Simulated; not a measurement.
# TiS2: the cost of one run

Method: DFT LDA, scalar-relativistic.

## Step 1: The structure to begin with

It takes space group P-3m1 (No. 164, trigonal). Conventional cell: a = 3.412 Å, b = 3.412 Å, c = 5.695 Å, α = 90.00°, β = 90.00°, γ = 120.00°. Ti (site symmetry -3m) has 6 S at 2.43 Å as nearest neighbours. S (site symmetry 3m) has 3 Ti at 2.43 Å as nearest neighbours.

As a file:

```
Ti S
1.0
     3.41200    0.00000    0.00000
    -1.70600    2.95488    0.00000
     0.00000    0.00000    5.69500
Ti S
1 2
Direct
  0.00000 0.00000 0.00000
  0.33333 0.66667 0.25000
  0.66667 0.33333 0.75000
```

Atoms are numbered in the order of the input: Ti1, S2, S3.

## Step 2: Volume × 0.96, LAPW

File input.yaml:

```yaml
crystal:
  lattice:
    - [3.3658868039, 0.0, 0.0]
    - [-1.682943402, 2.9149434784, 0.0]
    - [0.0, 0.0, 5.6180311053]
  atoms:
    - { symbol: Ti, position: [0.0, 0.0, 0.0] }
    - { symbol: S, position: [0.3333333333, 0.6666666667, 0.25] }
    - { symbol: S, position: [0.6666666667, 0.3333333333, 0.75] }
kpoints:
  mp_grid: { grid: [12, 12, 7] }
  band_path:
    path:
      - [0.0, 0.0, 0.0]
      - [0.5, 0.0, 0.0]
      - [0.3333333333, 0.3333333333, 0.0]
      - [0.0, 0.0, 0.0]
      - [0.0, 0.0, 0.5]
      - [0.5, 0.0, 0.5]
      - [0.3333333333, 0.3333333333, 0.5]
      - [0.0, 0.0, 0.5]
      - [0.5, 0.0, 0.5]
    npoints: 5
scf:
  occupations: { method: fermi_dirac, width: 0.05 }
hamiltonian:
  xc: lda
  pseudopotentials: { kind: all_electron, lapw: { basis_error: 0.001 } }
output:
  forces: true
  stress: true
  eigenvalues: true
```

Command:

```console
dft run input.yaml --threads 1 --pin off --max-ram 4096MiB --backend cpu --events-out ev --progress --plain --runs-dir out
```

Q: Estimate wall time and peak memory on 1 thread of Arm Neoverse V1, shared host.

About 44 s, with a peak of 0.54 GiB.
